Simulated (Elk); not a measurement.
# Band table of Sc2C

```
cell (Å)
  3.3328 0.0000 0.0000
  -1.6664 2.8863 0.0000
  0.0000 0.0000 5.6499
atom  nuclear charge  fractional position
  1  21.00  0.6667 0.3333 0.7176
  2  21.00  0.3333 0.6667 0.2824
  3  6.00  0.0000 0.0000 0.5000
```

The cell is Materials Project entry mp-29941, used as a structure alone.

All numbers are PBE results (scalar-relativistic) from Elk 11.2.3 (with local patches), with a Γ-centred 11×11×6 k mesh, Fermi–Dirac smearing of 0.054 eV, R·Kmax = 7.5, lmax = 8, sphere radii Sc 2.34, C 1.75 bohr, no spin polarisation. Methods: all-electron APW+lo with Dirac cores.

Elk's basis wasn't converged run by run.

Path points, in fractions of the reciprocal vectors: Γ (0.000, 0.000, 0.000), M (0.500, 0.000, 0.000), K (0.333, 0.333, 0.000), A (0.000, 0.000, 0.500), L (0.500, 0.000, 0.500), H (0.333, 0.333, 0.500). Levels in eV from the Fermi level; bands 9 to 23, counted from the lowest band of the run. The gap is zero.

```
# k(1/Å) point b9 b10 b11 b12 b13 b14 b15 b16 b17 b18 b19 b20 b21 b22 b23
0.000 Γ -10.04 -3.70 -2.20 -1.36 -1.36 1.80 1.91 1.91 2.64 2.64 3.44 3.44 4.18 6.55 6.55
0.145 - -9.99 -3.62 -2.30 -1.35 -1.31 1.75 1.84 1.96 2.45 2.60 3.48 3.52 4.34 6.38 6.54
0.290 - -9.86 -3.39 -2.54 -1.34 -1.22 1.36 1.85 2.10 2.17 2.57 3.60 3.68 4.60 6.09 6.49
0.435 - -9.66 -3.07 -2.80 -1.33 -1.11 0.88 1.59 2.25 2.25 2.72 3.79 3.83 4.80 5.77 6.36
0.581 - -9.44 -3.14 -2.59 -1.35 -0.98 0.44 1.26 2.45 2.52 3.05 3.93 3.99 4.89 5.52 6.14
0.726 - -9.22 -3.37 -2.22 -1.38 -0.80 0.10 0.98 2.74 2.86 3.43 3.99 4.11 4.79 5.48 5.80
0.871 - -9.05 -3.53 -1.95 -1.42 -0.59 -0.09 0.77 3.10 3.23 3.76 4.02 4.13 4.53 5.41 5.71
1.016 - -8.96 -3.62 -1.83 -1.44 -0.47 -0.08 0.62 3.45 3.58 3.79 4.12 4.18 4.23 5.08 5.98
1.088 M -8.95 -3.63 -1.82 -1.45 -0.46 -0.07 0.59 3.53 3.65 3.75 4.12 4.17 4.22 5.03 6.04
1.158 - -8.95 -3.61 -1.82 -1.48 -0.44 -0.06 0.58 3.52 3.57 3.73 4.16 4.21 4.24 5.01 6.06
1.298 - -8.92 -3.49 -1.79 -1.69 -0.29 -0.02 0.52 3.31 3.48 3.61 4.12 4.18 4.75 4.87 6.24
1.438 - -8.89 -3.27 -2.01 -1.74 -0.13 0.10 0.42 3.18 3.39 3.49 3.99 4.01 4.77 5.31 6.58
1.577 - -8.85 -2.99 -2.36 -1.69 -0.02 0.24 0.33 3.17 3.33 3.44 3.76 3.81 4.75 5.75 7.08
1.717 K -8.84 -2.68 -2.68 -1.67 0.04 0.29 0.29 3.20 3.41 3.41 3.64 3.64 4.76 5.92 7.41
1.857 - -8.86 -2.95 -2.39 -1.70 -0.08 0.25 0.39 3.10 3.35 3.37 3.78 3.88 4.74 5.76 6.85
1.996 - -8.93 -3.12 -2.12 -1.79 -0.35 0.19 0.59 2.92 3.11 3.48 4.00 4.25 4.75 5.45 6.19
2.136 - -9.07 -3.19 -1.99 -1.86 -0.61 0.17 0.86 2.69 2.85 3.60 3.83 4.67 4.95 5.28 5.64
2.275 - -9.25 -3.15 -2.30 -1.64 -0.83 0.29 1.15 2.41 2.62 3.44 3.67 4.84 4.86 5.49 5.52
2.415 - -9.47 -3.00 -2.69 -1.48 -0.99 0.57 1.44 2.17 2.43 3.00 3.69 4.40 4.85 5.67 5.93
2.555 - -9.69 -3.08 -2.77 -1.38 -1.11 0.98 1.68 2.10 2.30 2.62 3.67 4.00 4.76 5.90 6.25
2.694 - -9.87 -3.41 -2.52 -1.35 -1.22 1.42 1.80 2.14 2.21 2.51 3.60 3.68 4.58 6.15 6.44
2.834 - -9.99 -3.63 -2.30 -1.35 -1.32 1.78 1.81 1.97 2.47 2.59 3.49 3.50 4.33 6.39 6.53
2.974 Γ -10.04 -3.70 -2.20 -1.36 -1.36 1.80 1.91 1.91 2.64 2.64 3.44 3.44 4.18 6.55 6.55
3.113 - -10.02 -3.87 -1.98 -1.37 -1.37 1.73 1.88 1.88 2.69 2.69 3.47 3.47 4.24 5.99 6.48
3.252 - -9.99 -4.17 -1.53 -1.38 -1.38 1.53 1.81 1.81 2.81 2.81 3.54 3.54 4.37 5.31 6.32
3.391 - -9.95 -4.40 -1.40 -1.40 -1.09 1.28 1.75 1.75 2.96 2.96 3.58 3.58 4.52 4.86 6.16
3.530 A -9.93 -4.49 -1.40 -1.40 -0.89 1.15 1.72 1.72 3.02 3.02 3.60 3.60 4.61 4.66 6.10
3.666 - -9.90 -4.41 -1.52 -1.39 -0.88 1.17 1.62 1.77 2.95 3.00 3.59 3.62 4.73 4.80 6.06
3.802 - -9.79 -4.19 -1.81 -1.37 -0.86 1.19 1.35 1.91 2.83 2.97 3.57 3.65 5.01 5.12 6.02
3.938 - -9.64 -3.85 -2.19 -1.35 -0.81 0.94 1.24 2.12 2.74 3.01 3.55 3.66 5.23 5.48 6.14
4.074 - -9.45 -3.46 -2.51 -1.34 -0.75 0.58 1.21 2.37 2.71 3.16 3.52 3.65 5.15 5.85 6.32
4.210 - -9.26 -3.27 -2.55 -1.35 -0.67 0.28 1.13 2.62 2.78 3.41 3.48 3.65 4.91 6.22 6.26
4.346 - -9.10 -3.39 -2.26 -1.36 -0.51 0.07 0.97 2.84 2.96 3.47 3.60 3.78 4.58 6.13 6.46
4.482 - -8.99 -3.52 -2.02 -1.38 -0.27 0.01 0.71 2.99 3.26 3.48 3.67 4.01 4.19 5.99 6.19
4.618 L -8.96 -3.57 -1.95 -1.38 -0.19 0.15 0.47 3.03 3.49 3.52 3.70 3.92 4.11 5.92 6.00
4.758 - -8.94 -3.51 -1.94 -1.54 -0.12 0.18 0.62 2.60 3.24 3.65 3.89 3.94 4.38 5.81 6.00
4.897 - -8.91 -3.35 -1.93 -1.88 0.05 0.29 0.99 2.01 2.91 3.48 4.07 4.18 4.88 5.60 6.01
5.037 - -8.87 -3.11 -2.25 -1.91 0.24 0.45 1.43 1.50 2.65 3.19 4.25 4.36 5.34 5.39 6.04
5.177 - -8.84 -2.85 -2.58 -1.90 0.43 0.56 1.15 1.79 2.56 2.85 4.40 4.45 5.27 5.64 6.13
5.247 H -8.83 -2.72 -2.72 -1.89 0.52 0.52 1.10 1.84 2.68 2.68 4.44 4.44 5.26 5.70 6.24
5.316 - -8.84 -2.83 -2.60 -1.90 0.40 0.61 1.13 1.81 2.52 2.88 4.39 4.46 5.27 5.65 6.19
5.456 - -8.88 -2.97 -2.41 -1.93 0.10 0.78 1.15 1.68 2.34 3.35 4.17 4.37 5.30 5.50 6.36
5.596 - -8.99 -2.99 -2.39 -1.95 -0.15 0.96 0.96 1.61 2.44 3.66 3.93 4.14 5.35 5.51 6.58
5.735 - -9.14 -2.89 -2.67 -1.85 -0.29 0.71 1.08 1.68 2.70 3.44 3.85 3.95 5.47 5.57 6.70
5.875 - -9.33 -3.12 -2.68 -1.69 -0.41 0.63 1.15 1.87 2.93 3.11 3.58 3.90 5.58 5.61 6.47
6.015 - -9.53 -3.59 -2.36 -1.54 -0.60 0.82 1.19 2.02 2.86 2.97 3.52 3.79 5.50 5.67 5.93
6.154 - -9.71 -4.01 -2.00 -1.43 -0.77 1.15 1.20 1.98 2.84 2.90 3.58 3.68 5.27 5.28 5.93
6.294 - -9.85 -4.31 -1.65 -1.39 -0.86 1.18 1.49 1.83 2.91 2.95 3.61 3.62 4.88 4.96 6.02
6.434 - -9.92 -4.47 -1.43 -1.40 -0.89 1.15 1.70 1.74 3.00 3.01 3.60 3.60 4.65 4.70 6.09
6.503 A -9.93 -4.49 -1.40 -1.40 -0.89 1.15 1.72 1.72 3.02 3.02 3.60 3.60 4.61 4.66 6.10
```

Timing: the Elk run behind this (3 atoms in its input) took 55 s (wall time) on one thread of Intel Xeon Platinum 8488C (Sapphire Rapids). Launch command: `OMP_NUM_THREADS=1 elk`. The host was shared, so the time is rough.
